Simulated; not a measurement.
**KAlH4 (Pnma): further runs on one cell**

Aim: for KAlH4 (Pnma) in the cell below, make these runs: field gradients and densities at the nuclei; the cell as listed in the source, atoms relaxed.

A COD entry behind a cell of this session may itself be a prediction, so a difference from it is no test against experiment.

Computed with an electronic-structure code (DFT PBE, scalar-relativistic, plane waves, PAW, unless a step's input says otherwise).

**1. The starting structure**

The structure is orthorhombic, space group Pnma (No. 62). The conventional cell has a = 8.883 Å, b = 5.815 Å, c = 7.382 Å, α = 90.00°, β = 90.00°, γ = 90.00°. K (site symmetry m) is surrounded by 8 H at 2.68 to 3.05 Å. Around Al (site symmetry m) lie 4 H at 1.63 to 1.64 Å. Around H (site symmetry m) lie 1 Al at 1.63 Å. H (site symmetry 1) is surrounded by 1 Al at 1.64 Å.

Coordinates:

```cif
data_structure
_symmetry_space_group_name_H-M 'Pnma'
_symmetry_Int_Tables_number 62
_cell_length_a 8.8826
_cell_length_b 5.8146
_cell_length_c 7.3822
_cell_angle_alpha 90.000
_cell_angle_beta 90.000
_cell_angle_gamma 90.000
_cell_volume 381.28
loop_
_atom_site_label
_atom_site_type_symbol
_atom_site_symmetry_multiplicity
_atom_site_Wyckoff_symbol
_atom_site_fract_x
_atom_site_fract_y
_atom_site_fract_z
_atom_site_occupancy
K1 K 4 c 0.32301 0.75000 0.66245 1
Al1 Al 4 c 0.06721 0.25000 0.67908 1
H1 H 4 c 0.70907 0.25000 0.96143 1
H2 H 8 d 0.57960 0.47734 0.69031 1
H3 H 4 c 0.09449 0.75000 0.42511 1
```

This cell comes from an earlier session at PBE: 15.887 Å³/atom at 0.00 GPa, on a 4×6×6 mesh.

**2. Field gradients and densities at the nuclei**

input.yaml

```yaml
crystal:
  lattice:
    - [8.8825649323, 0.0, 0.0]
    - [0.0, 5.8146285914, 0.0]
    - [0.0, 0.0, 7.3821539288]
  atoms:
    - { symbol: K, position: [0.3230065649, 0.75, 0.6624536932] }
    - { symbol: K, position: [0.6769934351, 0.25, 0.3375463068] }
    - { symbol: K, position: [0.1769934351, 0.25, 0.1624536932] }
    - { symbol: K, position: [0.8230065649, 0.75, 0.8375463068] }
    - { symbol: Al, position: [0.0672063006, 0.25, 0.679082855] }
    - { symbol: Al, position: [0.9327936994, 0.75, 0.320917145] }
    - { symbol: Al, position: [0.4327936994, 0.75, 0.179082855] }
    - { symbol: Al, position: [0.5672063006, 0.25, 0.820917145] }
    - { symbol: H, position: [0.7090732841, 0.25, 0.9614319005] }
    - { symbol: H, position: [0.2909267159, 0.75, 0.0385680995] }
    - { symbol: H, position: [0.7909267159, 0.75, 0.4614319005] }
    - { symbol: H, position: [0.2090732841, 0.25, 0.5385680995] }
    - { symbol: H, position: [0.5796046761, 0.4773447135, 0.6903089171] }
    - { symbol: H, position: [0.4203953239, 0.9773447135, 0.3096910829] }
    - { symbol: H, position: [0.9203953239, 0.5226552865, 0.1903089171] }
    - { symbol: H, position: [0.0796046761, 0.0226552865, 0.8096910829] }
    - { symbol: H, position: [0.4203953239, 0.5226552865, 0.3096910829] }
    - { symbol: H, position: [0.5796046761, 0.0226552865, 0.6903089171] }
    - { symbol: H, position: [0.0796046761, 0.4773447135, 0.8096910829] }
    - { symbol: H, position: [0.9203953239, 0.9773447135, 0.1903089171] }
    - { symbol: H, position: [0.0944864765, 0.75, 0.4251074094] }
    - { symbol: H, position: [0.9055135235, 0.25, 0.5748925906] }
    - { symbol: H, position: [0.4055135235, 0.25, 0.9251074094] }
    - { symbol: H, position: [0.5944864765, 0.75, 0.0748925906] }
basis:
  ecutwfc: 420
  ecutrho_ratio: 4
kpoints:
  mp_grid: { grid: [4, 6, 6] }
hamiltonian:
  xc: pbe
  pseudopotentials: { kind: paw, frozen_core: stored }
scf:
  occupations: { method: gaussian, width: 0.05 }
output:
  forces: true
  stress: true
  eigenvalues: true
  efg:
    contact_densities: true
    quadrupole_moments_barn: { K: 0.0603, Al: 0.1466, H: 0.00285783 }
```

Command:

```console
$ dft run input.yaml --threads 4 --pin off --max-ram 10240MiB --backend cpu --events-out ev --progress --plain --runs-dir out
```

Standard output:

```text
Warning: RAYON_NUM_THREADS=4 ignored (pool sized by the plan → 4); use --threads N
Engine: dft, x86_64-unknown-linux-gnu
Pseudopotentials: kind: paw
Pseudopotential: K, paw, valence charge 9, recommended cutoff 420 eV (normal), K.paw
Pseudopotential: Al, paw, valence charge 3, recommended cutoff 420 eV (normal), Al.paw
Pseudopotential: H, paw, valence charge 1, recommended cutoff 420 eV (normal), H.paw
Functional definition: PBE
  parameter kappa = 0.804
  parameter beta = 0.06672455060314922
  exchange = pbe_x(kappa = kappa, mu = beta*pi^2/3)
  correlation = pbe_c(beta = beta)
Crystal: 24 atoms, lattice volume = 381.280 Å³
Basis set: ecut = 420 eV, 7503 PW (Γ), exchange–correlation on 120×80×100 points (8 copies of the dense FFT grid, shifted against one another)
Bands: 56, of which v1, the nominal top of the filled ones, is band 32 counted from 1 (31 counted from 0)
Symmetry: 8 space group operations
Space group: Pnma (ITA 62), of the structure as read, at distance tolerance 7.3e-5 Å
k-points: 48 of 144
Non-local potential: K, projectors of the file, l = 0: 3, l = 1: 2, l = 2: 2
Non-local potential: Al, projectors of the file, l = 0: 2, l = 1: 2, l = 2: 1
Non-local potential: H, projectors of the file, l = 0: 2, l = 1: 1
PAW form: soft (Blöchl's): semilocal exchange-correlation on the pseudo side does not see the compensation charge
PAW one-centre angular grid: K, 110 points (default); XC on 64 Gauss nodes
PAW one-centre angular grid: Al, 110 points (default); XC on 64 Gauss nodes
PAW one-centre angular grid: H, 110 points (default); XC on 64 Gauss nodes
Initial density: superposition of atomic densities (neutral atoms: chi_scale 0, normalization atom), corrected by the library's trained network
Initial wavefunctions: pseudopotential atomic-orbital guess
Functional: x = pbe(κ = 0.804, μ = 0.2195149727645171), c = pbe(β = 0.06672455060314922)
SCF iter   1: F=—  HF=-8559.926962 eV  |F-HF|=—  |Δ(HF+E_count)|=         —  Δρ=6.47e-4  dr2=1.74e-3  ethr=1.77e-3  ⟨swp⟩=8.9  Hψ=15939  notcnv=0  defer=208
preconditioner: auto → Resta (q_TF=auto, 2.026 Å⁻¹)  ε∞=2.2  [insulator: Δε(μ)=5.079 eV  Ē_g=13.165 eV  σ=0.050 eV  W_gap=1.00  n_scr=54 (ndim 8)  ℏωp=14.2 eV  f_vac=0.003  D(μ)=0.00/eV (n_scr^D=0)  ε∞_Penn≈2.2]
SCF iter   2: F=—  HF=-8559.929980 eV  |F-HF|=—  |Δ(HF+E_count)|=   3.02e-3  Δρ=3.51e-4  dr2=5.12e-4  ethr=2.72e-6  ⟨swp⟩=2.0  Hψ=4503  notcnv=0  defer=361
SCF iter   3: F=—  HF=-8559.931355 eV  |F-HF|=—  |Δ(HF+E_count)|=   1.37e-3  Δρ=1.10e-4  dr2=4.72e-5  ethr=8.00e-7  ⟨swp⟩=2.0  Hψ=2595  notcnv=0
automatic band count: iteration 3 solves 41 bands in place of 56: the levels show a gap, and the empty bands left out lie too high to hold charge; the band table lists the bands solved (type scf.n_extra_bands for more)
SCF iter   4: F=—  HF=-8559.931275 eV  |F-HF|=—  |Δ(HF+E_count)|=   7.98e-5  Δρ=3.57e-5  dr2=5.08e-6  ethr=7.38e-8  ⟨swp⟩=2.0  Hψ=2595  notcnv=0
iter 5 did not close the SCF: its close was put off for the readings that it lacked (scf_convergence_deferred on its scf_iter line)
SCF iter   5: F=-8559.931280 eV  HF=-8559.931280 eV  |F-HF|=2.06e-7  |Δ(HF+E_count)|=   5.52e-6  Δρ=4.65e-6  dr2=9.28e-8  ethr=7.94e-9  ⟨swp⟩=2.0  Hψ=2595  notcnv=0
SCF iter   6: F=-8559.931280 eV  HF=-8559.931280 eV  |F-HF|=3.13e-9  |Δ(HF+E_count)|=   2.41e-7  Δρ=1.24e-6  dr2=6.59e-9  ethr=1.45e-10  ⟨swp⟩=6.9  Hψ=8701  notcnv=0
SCF 1 converged in 6 iterations: F = -8559.931280 eV  dr2 = 6.59e-9
SCF converged after 6 iterations
Free energy (F): -8559.931280 eV
Harris-Foulkes:  -8559.931280 eV  (|F-HF|=3.13e-9)
Internal energy: -8559.931280 eV  (E = F + TS)
E sigma→0 (E₀):  -8559.931280 eV
Fermi energy:    1.813653 eV
--- Per-component energies (eV) ---
  E_band       = -592.404091
  E_kinetic    = 1321.044276
  E_local      = -2981.271644  (includes V_loc(G=0)·N_el)
  E_nonlocal   = 116.661630
  E_hartree    = 1024.664830
  E_xc         = -841.181065
  E_vxc        = -957.188129  (∫ρ·V_xc dr)
  E_paw        = -5005.948017  (= ΣΔE_a)
  E_vpaw       = -140.960915  (= ΣTr[D̂ρ^β])
  E_aug_tail   = -0.019732  (compensation charges beyond the density's cutoff)
  E_ewald      = -2193.881558
  E_smearing   = -0.000000  (= −TS)
  E_closure    = -0.000000  (closes the sum)
  Σ components = -8559.931280   (vs F -8559.931280, Δ=0.00e0)
--- Forces (eV/Å), atoms counted from 1 ---
  atom   1  K     -0.00103260     0.00000000    -0.00008362
  atom   2  K      0.00103260     0.00000000     0.00008362
  atom   3  K      0.00103260     0.00000000    -0.00008362
  atom   4  K     -0.00103260     0.00000000     0.00008362
  atom   5  Al    -0.00127528     0.00000000    -0.00170189
  atom   6  Al     0.00127528     0.00000000     0.00170189
  atom   7  Al     0.00127528     0.00000000    -0.00170189
  atom   8  Al    -0.00127528     0.00000000     0.00170189
  atom   9  H     -0.00193909     0.00000000    -0.00104674
  atom  10  H      0.00193909     0.00000000     0.00104674
  atom  11  H      0.00193909     0.00000000    -0.00104674
  atom  12  H     -0.00193909     0.00000000     0.00104674
  atom  13  H      0.00010684    -0.00038277     0.00009505
  atom  14  H     -0.00010684    -0.00038277    -0.00009505
  atom  15  H     -0.00010684     0.00038277     0.00009505
  atom  16  H      0.00010684     0.00038277    -0.00009505
  atom  17  H     -0.00010684     0.00038277    -0.00009505
  atom  18  H      0.00010684     0.00038277     0.00009505
  atom  19  H      0.00010684    -0.00038277    -0.00009505
  atom  20  H     -0.00010684    -0.00038277     0.00009505
  atom  21  H     -0.00251792     0.00000000    -0.00244202
  atom  22  H      0.00251792     0.00000000     0.00244202
  atom  23  H      0.00251792     0.00000000    -0.00244202
  atom  24  H     -0.00251792    -0.00000000     0.00244202
  max |Σ_I F_I| component: 5.40e-20 eV/Å
--- Stress (GPa, compression-positive) ---
        0.003679      -0.000000      -0.000000
       -0.000000      -0.009274       0.000000
       -0.000000       0.000000      -0.004361
  P = ⅓ Tr σ = -0.0033 GPa (-0.033 kbar)
--- PAW observables at the nuclei: V_zz in 10²¹ V/m², potentials from the cell's mean, atoms counted from 1 ---
  atom   1  K  V_zz =    +0.506118   η = 0.9022   by run symmetry: allowed   C_q = +0.7379 MHz
            electrostatic potential = -2060.086806 V   contact ρ = 34766.707848 e/Å³
  atom   2  K  V_zz =    +0.506118   η = 0.9022   by run symmetry: allowed   C_q = +0.7379 MHz
            electrostatic potential = -2060.086806 V   contact ρ = 34766.707848 e/Å³
  atom   3  K  V_zz =    +0.506118   η = 0.9022   by run symmetry: allowed   C_q = +0.7379 MHz
            electrostatic potential = -2060.086806 V   contact ρ = 34766.707848 e/Å³
  atom   4  K  V_zz =    +0.506118   η = 0.9022   by run symmetry: allowed   C_q = +0.7379 MHz
            electrostatic potential = -2060.086806 V   contact ρ = 34766.707848 e/Å³
  atom   5  Al V_zz =    -0.439215   η = 0.5703   by run symmetry: allowed   C_q = -1.5569 MHz
            electrostatic potential = -1223.314670 V   contact ρ = 10083.561965 e/Å³
  atom   6  Al V_zz =    -0.439215   η = 0.5703   by run symmetry: allowed   C_q = -1.5569 MHz
            electrostatic potential = -1223.314670 V   contact ρ = 10083.561965 e/Å³
  atom   7  Al V_zz =    -0.439215   η = 0.5703   by run symmetry: allowed   C_q = -1.5569 MHz
            electrostatic potential = -1223.314670 V   contact ρ = 10083.561965 e/Å³
  atom   8  Al V_zz =    -0.439215   η = 0.5703   by run symmetry: allowed   C_q = -1.5569 MHz
            electrostatic potential = -1223.314670 V   contact ρ = 10083.561965 e/Å³
  atom   9  H  V_zz =    +0.875193   η = 0.0326   by run symmetry: allowed   C_q = +0.0605 MHz
            electrostatic potential = -37.523933 V   contact ρ = 2.905229 e/Å³
  atom  10  H  V_zz =    +0.875193   η = 0.0326   by run symmetry: allowed   C_q = +0.0605 MHz
            electrostatic potential = -37.523933 V   contact ρ = 2.905229 e/Å³
  atom  11  H  V_zz =    +0.875193   η = 0.0326   by run symmetry: allowed   C_q = +0.0605 MHz
            electrostatic potential = -37.523933 V   contact ρ = 2.905229 e/Å³
  atom  12  H  V_zz =    +0.875193   η = 0.0326   by run symmetry: allowed   C_q = +0.0605 MHz
            electrostatic potential = -37.523933 V   contact ρ = 2.905229 e/Å³
  atom  13  H  V_zz =    +0.838514   η = 0.0353   by run symmetry: allowed   C_q = +0.0579 MHz
            electrostatic potential = -37.514870 V   contact ρ = 2.921133 e/Å³
  atom  14  H  V_zz =    +0.838514   η = 0.0353   by run symmetry: allowed   C_q = +0.0579 MHz
            electrostatic potential = -37.514870 V   contact ρ = 2.921133 e/Å³
  atom  15  H  V_zz =    +0.838514   η = 0.0353   by run symmetry: allowed   C_q = +0.0579 MHz
            electrostatic potential = -37.514870 V   contact ρ = 2.921133 e/Å³
  atom  16  H  V_zz =    +0.838514   η = 0.0353   by run symmetry: allowed   C_q = +0.0579 MHz
            electrostatic potential = -37.514870 V   contact ρ = 2.921133 e/Å³
  atom  17  H  V_zz =    +0.838514   η = 0.0353   by run symmetry: allowed   C_q = +0.0579 MHz
            electrostatic potential = -37.514870 V   contact ρ = 2.921133 e/Å³
  atom  18  H  V_zz =    +0.838514   η = 0.0353   by run symmetry: allowed   C_q = +0.0579 MHz
            electrostatic potential = -37.514870 V   contact ρ = 2.921133 e/Å³
  atom  19  H  V_zz =    +0.838514   η = 0.0353   by run symmetry: allowed   C_q = +0.0579 MHz
            electrostatic potential = -37.514870 V   contact ρ = 2.921133 e/Å³
  atom  20  H  V_zz =    +0.838514   η = 0.0353   by run symmetry: allowed   C_q = +0.0579 MHz
            electrostatic potential = -37.514870 V   contact ρ = 2.921133 e/Å³
  atom  21  H  V_zz =    +0.981564   η = 0.0044   by run symmetry: allowed   C_q = +0.0678 MHz
            electrostatic potential = -37.496849 V   contact ρ = 2.915089 e/Å³
  atom  22  H  V_zz =    +0.981564   η = 0.0044   by run symmetry: allowed   C_q = +0.0678 MHz
            electrostatic potential = -37.496849 V   contact ρ = 2.915089 e/Å³
  atom  23  H  V_zz =    +0.981564   η = 0.0044   by run symmetry: allowed   C_q = +0.0678 MHz
            electrostatic potential = -37.496849 V   contact ρ = 2.915089 e/Å³
  atom  24  H  V_zz =    +0.981564   η = 0.0044   by run symmetry: allowed   C_q = +0.0678 MHz
            electrostatic potential = -37.496849 V   contact ρ = 2.915089 e/Å³
--- Band table (eV; the first three rows and the last of 48) ---
  k-point 0: bands = ["-28.6760", "-28.6734", "-28.6733", "-28.6724", "-12.2073", "-12.2007", "-12.1926", "-12.1913", "-12.1905", "-12.1797", "-12.1723", "-12.1719", "-12.1557", "-12.1491", "-12.1467", "-12.1357", "-5.4579", "-4.7535", "-4.4589", "-4.2388", "-2.0669", "-2.0001", "-1.4782", "-1.4254", "-1.4229", "-1.4225", "-1.3679", "-1.1033", "-1.0537", "-0.9889", "-0.9881", "-0.7247", "4.3520", "4.7723", "4.9264", "5.0079", "5.1052", "5.2590", "5.5426", "5.6248", "5.8468"]
  k-point 1: bands = ["-28.6758", "-28.6736", "-28.6733", "-28.6724", "-12.2089", "-12.1991", "-12.1940", "-12.1905", "-12.1856", "-12.1789", "-12.1759", "-12.1707", "-12.1581", "-12.1512", "-12.1457", "-12.1361", "-5.4096", "-4.7831", "-4.4623", "-4.2507", "-2.0813", "-1.9477", "-1.6353", "-1.4053", "-1.4005", "-1.3258", "-1.2926", "-1.0851", "-1.0795", "-1.0690", "-1.0208", "-0.7481", "4.4650", "4.6542", "4.8958", "5.0425", "5.0849", "5.2787", "5.6235", "5.7712", "5.8650"]
  k-point 2: bands = ["-28.6754", "-28.6741", "-28.6731", "-28.6726", "-12.2094", "-12.2003", "-12.1946", "-12.1844", "-12.1817", "-12.1767", "-12.1759", "-12.1715", "-12.1656", "-12.1569", "-12.1429", "-12.1375", "-5.2753", "-4.9005", "-4.4322", "-4.2917", "-2.0740", "-1.8328", "-1.7860", "-1.3508", "-1.3404", "-1.3187", "-1.2032", "-1.1899", "-1.1438", "-1.1031", "-1.0257", "-0.8187", "4.5117", "4.6531", "4.7595", "5.2688", "5.2727", "5.3534", "5.6827", "5.7342", "5.8736"]
  k-point 47: bands = ["-28.6737", "-28.6737", "-28.6737", "-28.6737", "-12.2055", "-12.2055", "-12.2055", "-12.2055", "-12.1696", "-12.1696", "-12.1696", "-12.1696", "-12.1550", "-12.1550", "-12.1550", "-12.1550", "-4.6305", "-4.6305", "-4.6305", "-4.6305", "-2.0923", "-2.0923", "-2.0923", "-2.0923", "-1.2938", "-1.2938", "-1.2938", "-1.2938", "-0.9288", "-0.9288", "-0.9288", "-0.9288", "4.9717", "4.9717", "4.9717", "4.9717", "5.8357", "5.8357", "5.8357", "5.8357", "6.6712"]
```

Run time: 20 s. Hardware: 4 threads of Intel Xeon Platinum 8259CL at 2.50GHz (Skylake/Cascade Lake), shared host; peak memory 1.3 GiB.

Read off: volume 15.887 Å³/atom, pressure 0.00 GPa, gap on the mesh 5.08 eV.

```tsv
site	Vzz (10²¹ V/m²)	η	isotope	CQ (MHz)
K1	0.506	0.90	39K	0.74
K2	0.506	0.90	39K	0.74
K3	0.506	0.90	39K	0.74
K4	0.506	0.90	39K	0.74
Al5	-0.439	0.57	27Al	-1.56
Al6	-0.439	0.57	27Al	-1.56
Al7	-0.439	0.57	27Al	-1.56
Al8	-0.439	0.57	27Al	-1.56
H9	0.875	0.03	2H	0.06
H10	0.875	0.03	2H	0.06
H11	0.875	0.03	2H	0.06
H12	0.875	0.03	2H	0.06
H13	0.839	0.04	2H	0.06
H14	0.839	0.04	2H	0.06
H15	0.839	0.04	2H	0.06
H16	0.839	0.04	2H	0.06
H17	0.839	0.04	2H	0.06
H18	0.839	0.04	2H	0.06
H19	0.839	0.04	2H	0.06
H20	0.839	0.04	2H	0.06
H21	0.982	0.00	2H	0.07
H22	0.982	0.00	2H	0.07
H23	0.982	0.00	2H	0.07
H24	0.982	0.00	2H	0.07
```

[end of part 1 of 2]
